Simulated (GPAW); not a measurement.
The system is ZrC.

```
CELL_PARAMETERS angstrom
0.00000 2.36500 2.36500
2.36500 0.00000 2.36500
2.36500 2.36500 0.00000
ATOMIC_POSITIONS crystal
Zr 0.50000 0.50000 0.50000
C 0.00000 0.00000 0.00000
```

* Program: GPAW 26.7.0
* Task: relaxation of cell and atoms
* Functional: PBEsol
* Potentials or basis: PAW data sets generated in the run's folder for this functional
* Cutoff: 800 eV
* Basis: pw
* k mesh: 10 × 10 × 10
* Occupations: fermi-dirac, width 0.05 eV
* Spin: no spin polarisation

At the start: pressure -9.3 GPa; volume 13.23 Å³/atom.

Q: How do energy, volume and symmetry change on relaxing?

A: Over 4 steps the energy falls by 16.1 meV/atom and the volume is 12.67 Å³/atom (-4.2 %); space group Fm-3m (No. 225, to 0.05 Å).

Step by step:
```
step  energy change (eV)  largest force (eV/Å)  pressure (GPa)  volume (Å³)
   1              0.0000                0.0000           -9.31        26.46
   2             -0.0202                0.0000           -5.93        26.02
   3             -0.0321                0.0000            0.28        25.31
   4             -0.0322                0.0000           -0.01        25.35
```

Final structure:
```
CELL_PARAMETERS angstrom
0.00000 2.33143 2.33143
2.33143 0.00000 2.33143
2.33143 2.33143 0.00000
ATOMIC_POSITIONS crystal
Zr 0.50000 0.50000 0.50000
C 0.00000 0.00000 0.00000
```

Caveat: the real-space grid changes only in steps as the cell moves.

Time and hardware: the PBEsol cell relaxation behind this (2 atoms in its input) needed 1.7 min (wall time) on one thread of Arm Neoverse V1. The host was shared with other jobs, which can slow a run.
